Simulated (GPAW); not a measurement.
# Ti3Pt (Pm-3n) in GPAW: equation of state with r2SCAN

Aim: the equation of state of Ti3Pt with r2SCAN.

Program: GPAW 26.7.0. These are calculated values, not measurements. Logs are shortened: lines on timing, memory, paths and dates and some standing lists are left out, and cuts for length are marked. The log counts tension as positive stress, the text compression.

## Step 1: Starting point

It takes space group Pm-3n (No. 223, cubic). The conventional cell has a = 5.030 Å, b = 5.030 Å, c = 5.030 Å, α = 90.00°, β = 90.00°, γ = 90.00°. Around Pt (site symmetry m-3) lie 12 Ti at 2.81 Å. Ti (site symmetry -4m2) has 2 Ti at 2.51 to 2.52 Å and 4 Pt at 2.81 Å as nearest neighbours.

## Step 2: Equation of state, r2SCAN

The input, run.py:

```python
from ase import Atoms
from ase.eos import EquationOfState
from ase.io import Trajectory
from ase.units import GPa
from gpaw import GPAW, PW

atoms = Atoms(['Pt', 'Pt', 'Ti', 'Ti', 'Ti', 'Ti', 'Ti', 'Ti'],
              cell=[[5.03, 0.0, 0.0],
                    [0.0, 5.03, 0.0],
                    [0.0, 0.0, 5.03]],
              scaled_positions=[[0.5, 0.5, 0.5],
                                [0.0, 0.0, 0.0],
                                [0.0, 0.5, 0.25],
                                [0.0, 0.5, 0.75],
                                [0.5, 0.25, 0.0],
                                [0.75, 0.0, 0.5],
                                [0.5, 0.75, 0.0],
                                [0.25, 0.0, 0.5]],
              pbc=True)

traj = Trajectory('eos.traj', 'w')
volumes, energies = [], []
for x in [0.94, 0.96, 0.98, 1.0, 1.02, 1.04, 1.06]:
    a = atoms.copy()
    a.set_cell(atoms.cell * x**(1 / 3), scale_atoms=True)
    calc = GPAW(mode=PW(600),
                xc='MGGA_X_R2SCAN+MGGA_C_R2SCAN',
                kpts={'size': (4, 4, 4), 'gamma': True},
                occupations={'name': 'fermi-dirac', 'width': 0.05},
                nbands=89,
                convergence={'density': 1e-05, 'energy': 1e-05},
                maxiter=150,
                txt=f'eos-{x:.2f}.txt')
    a.calc = calc
    energies.append(a.get_potential_energy(force_consistent=True))
    volumes.append(a.get_volume())
    p = -a.get_stress()[:3].mean() / GPa
    calc.write(f'eos-{x:.2f}.gpw')
    traj.write(a)
    print(f'{x:.2f} {volumes[-1]:10.4f} A^3 {energies[-1]:14.6f} eV {p:9.3f} GPa', flush=True)

v0, e0, B = EquationOfState(volumes, energies, eos='birchmurnaghan').fit()
print(f'V0 = {v0:.4f} A^3, E0 = {e0:.6f} eV, B0 = {B / GPa:.2f} GPa')
```

Potentials or basis: GPAW PAW data sets (gpaw-data 1.2.1), pw.

Launch:

```bash
> OMP_NUM_THREADS=1 python run.py
```

The log of the run:

```text
__  _  _
 | _ |_)|_||  |
 |__||  | ||/\| - 26.7.0

Input parameters:
  mode=PW(ecut=600.0),
  convergence={'density': 1e-05, 'energy': 1e-05},
  kpts=MonkhorstPack(size=(4, 4, 4), gamma=True),
  maxiter=150,
  nbands=89,
  occupations=Occupations(name='fermi-dirac', width=0.05),
  xc=XC(name='MGGA_X_R2SCAN+MGGA_C_R2SCAN')

Diagonalizing LCAO Hamiltonian
Converting LCAO to pw mode
    .-----------.
   /|           |
  / |           |
 * Ti           |
 |  |           |
 |  |    Pt     |
 | TTi----Ti----.
 | /     Ti    /
 |/     Ti    /
 Pt----------*

Atoms  # Å, Bohr magnetons
|   | symbol |        x |        y |        z |    initial magnetic moments |
|---|--------|----------|----------|----------|-----------------------------|
| 0 |     Pt | 2.463659 | 2.463659 | 2.463659 | ( 0.0000,  0.0000,  0.0000) |
| 1 |     Pt | 0.000000 | 0.000000 | 0.000000 | ( 0.0000,  0.0000,  0.0000) |
| 2 |     Ti | 0.000000 | 2.463659 | 1.231830 | ( 0.0000,  0.0000,  0.0000) |
| 3 |     Ti | 0.000000 | 2.463659 | 3.695489 | ( 0.0000,  0.0000,  0.0000) |
| 4 |     Ti | 2.463659 | 1.231830 | 0.000000 | ( 0.0000,  0.0000,  0.0000) |
| 5 |     Ti | 3.695489 | 0.000000 | 2.463659 | ( 0.0000,  0.0000,  0.0000) |
| 6 |     Ti | 2.463659 | 3.695489 | 0.000000 | ( 0.0000,  0.0000,  0.0000) |
| 7 |     Ti | 1.231830 | 0.000000 | 2.463659 | ( 0.0000,  0.0000,  0.0000) |

Unit cell  # Å
| periodic |        x |        y |        z |  lengths |    angles |
|----------|----------|----------|----------|----------|-----------|
|      yes | 4.927318 | 0.000000 | 0.000000 | 4.927318 | 90.000000 |
|      yes | 0.000000 | 4.927318 | 0.000000 | 4.927318 | 90.000000 |
|      yes | 0.000000 | 0.000000 | 4.927318 | 4.927318 | 90.000000 |

Number of symmetries: 24
Symmetry operations  # r_c * U_cc + t_c -> r_c
|    | kind |            matrix            |
|----|------|------------------------------|
|  0 |  E   |  1, 0, 0,  0, 1, 0,  0, 0, 1 |
|  1 |  σ   |  1, 0, 0,  0, 1, 0,  0, 0,-1 |
|  2 |  σ   |  1, 0, 0,  0,-1, 0,  0, 0, 1 |
|  3 |  C2  |  1, 0, 0,  0,-1, 0,  0, 0,-1 |
|  4 |  C3  |  0, 1, 0,  0, 0, 1,  1, 0, 0 |
|  5 |  S6  |  0, 1, 0,  0, 0, 1, -1, 0, 0 |
|  6 |  S6  |  0, 1, 0,  0, 0,-1,  1, 0, 0 |
|  7 |  C3  |  0, 1, 0,  0, 0,-1, -1, 0, 0 |
|  8 |  C3  |  0, 0, 1,  1, 0, 0,  0, 1, 0 |
|  9 |  S6  |  0, 0, 1,  1, 0, 0,  0,-1, 0 |
| 10 |  S6  |  0, 0, 1, -1, 0, 0,  0, 1, 0 |
| 11 |  C3  |  0, 0, 1, -1, 0, 0,  0,-1, 0 |
| 12 |  S6  |  0, 0,-1,  1, 0, 0,  0, 1, 0 |
| 13 |  C3  |  0, 0,-1,  1, 0, 0,  0,-1, 0 |
| 14 |  C3  |  0, 0,-1, -1, 0, 0,  0, 1, 0 |
| 15 |  S6  |  0, 0,-1, -1, 0, 0,  0,-1, 0 |
| 16 |  S6  |  0,-1, 0,  0, 0, 1,  1, 0, 0 |
| 17 |  C3  |  0,-1, 0,  0, 0, 1, -1, 0, 0 |
| 18 |  C3  |  0,-1, 0,  0, 0,-1,  1, 0, 0 |
| 19 |  S6  |  0,-1, 0,  0, 0,-1, -1, 0, 0 |
| 20 |  σ   | -1, 0, 0,  0, 1, 0,  0, 0, 1 |
| 21 |  C2  | -1, 0, 0,  0, 1, 0,  0, 0,-1 |
| 22 |  C2  | -1, 0, 0,  0,-1, 0,  0, 0, 1 |
| 23 |  i   | -1, 0, 0,  0,-1, 0,  0, 0,-1 |

BZ-sampling:
  Number of BZ points: 64
  Number of IBZ points: 11

  Monkhorst-Pack size: [4, 4, 4]
  Monkhorst-Pack shift: [0.125, 0.125, 0.125]

K-points  # in reciprocal-cell coordinates
|     |                                coordinates |     weight |
|-----|--------------------------------------------|------------|
|   0 | (  0.00000000,   0.00000000,   0.00000000) | 0.01562500 |
|   1 | (  0.25000000,   0.00000000,   0.00000000) | 0.09375000 |
|   2 | (  0.25000000,   0.25000000,   0.00000000) | 0.18750000 |
|   3 | (  0.25000000,   0.25000000,   0.25000000) | 0.12500000 |
|   4 | (  0.50000000,   0.00000000,   0.00000000) | 0.04687500 |
|   5 | (  0.50000000,   0.00000000,   0.25000000) | 0.09375000 |
|   6 | (  0.50000000,   0.25000000,   0.00000000) | 0.09375000 |
|   7 | (  0.50000000,   0.25000000,   0.25000000) | 0.18750000 |
|   8 | (  0.50000000,   0.50000000,   0.00000000) | 0.04687500 |
|   9 | (  0.50000000,   0.50000000,   0.25000000) | 0.09375000 |
| ... |                                            |            |
|  10 | (  0.50000000,   0.50000000,   0.50000000) | 0.01562500 |

Plane wave coefficients: 4032
Cutoff: 600.0 eV

Spin-components: 1 (collinear spins)
Bands:           89
Projectors:      48
Spin-degeneracy: 2
Datatype:        complex128

Parallelization:
  kpt:    1
  domain: 1
  band:   1

Density:
  Valence electrons: 104.0
  Components: 1
  Grid points: [28 28 28]
  Charge: 0.0  # |e|

Potential:
  Grid points: [28 28 28]

species:
  Pt:
    name:    Platinum
    Z:       78.0
    valence: 16
    core:    62
    charge:  0.0  # [|e|]
    compensation charges:
      type: gauss
      rc: 0.41  # [Å]
      lmax: 2
    cutoffs:
      filter: 2.26  # [Å]
      core: 2.26  # [Å]
    projectors
    | kind |    occ | energy [eV] | rcut [Å] |
    |------|--------|-------------|----------|
    |   6s |  1.000 |      -5.628 |    1.307 |
    |   5p |  6.000 |     -56.051 |    1.371 |
    |   6p |  0.000 |      -0.845 |    1.371 |
    |   5d |  9.000 |      -6.153 |    1.307 |
    |    s |        |      21.583 |    1.307 |
    |    d |        |      21.058 |    1.307 |

    Using partial waves for Pt as LCAO basis

  Ti:
    name:    Titanium
    Z:       22.0
    valence: 12
    core:    10
    charge:  0.0  # [|e|]
    compensation charges:
      type: gauss
      rc: 0.38  # [Å]
      lmax: 2
    cutoffs:
      filter: 2.23  # [Å]
      core: 1.02  # [Å]
    projectors
    | kind |    occ | energy [eV] | rcut [Å] |
    |------|--------|-------------|----------|
    |   3s |  2.000 |     -62.623 |    1.270 |
    |   4s |  2.000 |      -4.466 |    1.270 |
    |   3p |  6.000 |     -38.862 |    1.058 |
    |   4p |  0.000 |      -1.466 |    1.058 |
    |   3d |  2.000 |      -4.258 |    1.058 |
    |    d |        |      22.953 |    1.058 |

    Using partial waves for Ti as LCAO basis

Reference energy: -1140094.811225  # eV

eigensolver:
  PPCG
  Converge bands: occupied
  niter=2

density mixing:
  MSR1-Mixer
  Pratt-step length: 0.05
  Maximum mixing coefficient: 0.75
  Old densities: 10
  SVD Regularization: 0.005
  Good broyden scale: 1.0
  Trust region scale: 1.0
  Backstep threshold: 4.0
  History deletion threshold: 6.0
  Fourier metric: weight=20.0, sigma=0.015

occupation numbers:
  Fermi-Dirac:
    width: 0.0500  # eV

poisson solver:
  ecut: 4800.0  # eV

xc functional:
  name: MGGA_X_R2SCAN+MGGA_C_R2SCAN with 2 nearest neighbor stencil

convergence criteria:
- Maximum integral of absolute [dens]ity change: 1e-05 electrons / valence electron
- Maximum [total energy] change in last 3 cyles: 1e-05 eV / valence electron
- Maximum integral of absolute [eigenst]ate change: 4e-08 eV^2 / valence electron
maximum number of iterations: 150

SCF iterations
|iter     | |      energy | eigst |  dens |
|---------|-|-------------|-------|-------|
|iter:   1| | -153.094797 | +0.42 |       |
|iter:   2| | -120.182753 | -1.06 | -1.08 |
|iter:   3| | -118.405992 | -1.62 | -1.18 |
|iter:   4| | -117.387498 | -1.42 | -1.36 |
|iter:   5| | -117.383407 | -2.40 | -1.85 |
|iter:   6| | -117.398502 | -2.58 | -2.14 |
|iter:   7| | -117.401685 | -3.58 | -2.85 |
|iter:   8| | -117.402227 | -4.17 | -3.23 |
|iter:   9| | -117.402301c| -4.50 | -3.35 |
|iter:  10| | -117.402331c| -5.39 | -3.89 |
|iter:  11| | -117.402340c| -6.17 | -4.06 |
|iter:  12| | -117.402351c| -6.81 | -4.34 |
|iter:  13| | -117.402351c| -7.62c| -5.05c|

Converged in 13 steps
Energy contributions relative to reference atoms: (reference = -1140094.811225)

Energy contributions:
  Kinetic:          44.776666
  Coulomb:         -43.086529
  Zero:             -1.663991
  External:          0.000000
  Xc:             -117.391148
  Entropy:          -0.074699
  Spinorbit:         0.000000
  ----------------------------
  Free energy:    -117.439701
  Extrapolated:   -117.402351

dipole moment: (-48.613419, -48.613419, -48.613419)  # |e|*Ang

Fermi level: 10.585
Eigenvalues  # (at kpt = [0.000, 0.000, 0.000])
| band index |      eig [eV] | occ [0-2] |
|------------|---------------|-----------|
|          0 |       -48.225 |     2.000 |
|        ... |               |           |
|         47 |         9.501 |     2.000 |
|         48 |         9.613 |     2.000 |
|         49 |         9.613 |     2.000 |
|         50 |         9.613 |     2.000 |
|         51 |         9.665 |     2.000 |
|         52 |        10.216 |     1.999 |
[... 8 lines left out ...]
|         61 |        13.394 |     0.000 |
|         62 |        13.394 |     0.000 |
|        ... |               |           |
|         88 |        23.116 |     0.000 |

No gap
No difference between direct/indirect transitions

Stress tensor  # eV/Ang^3
|         x |         y |         z |
|-----------|-----------|-----------|
| -0.070079 |  0.000000 |  0.000000 |
|  0.000000 | -0.070079 |  0.000000 |
|  0.000000 |  0.000000 | -0.070079 |

# Writing to eos-0.94.gpw (mode='')
```

stdout:

```text
0.94   119.6277 A^3    -117.439701 eV    11.228 GPa
0.96   122.1730 A^3    -117.597398 eV     6.891 GPa
0.98   124.7183 A^3    -117.685993 eV     2.974 GPa
1.00   127.2635 A^3    -117.715680 eV    -0.554 GPa
1.02   129.8088 A^3    -117.691443 eV    -3.731 GPa
1.04   132.3541 A^3    -117.618971 eV    -6.590 GPa
1.06   134.8993 A^3    -117.503631 eV    -9.163 GPa
V0 = 127.3306 A^3, E0 = -117.715751 eV, B0 = 168.53 GPa
```

Run time: 39 min. Hardware: 1 thread of Arm Neoverse V1, shared host; peak memory 1.6 GiB.

What came out:

- Equilibrium volume: 15.92 Å³/atom (rough: see the caveat)
- Bulk modulus: 169 GPa (rough)

Energy against volume, from the lowest point:
```tsv
volume (Å³/atom)	energy (meV/atom)
14.953	34.50
15.272	14.79
15.590	3.71
15.908	0.00
16.226	3.03
16.544	12.09
16.862	26.51
```

Caveat: the PAW data sets were made with another functional, which shifts forces and pressure a little. Spin-orbit coupling is left out, which matters for the levels of Pt.
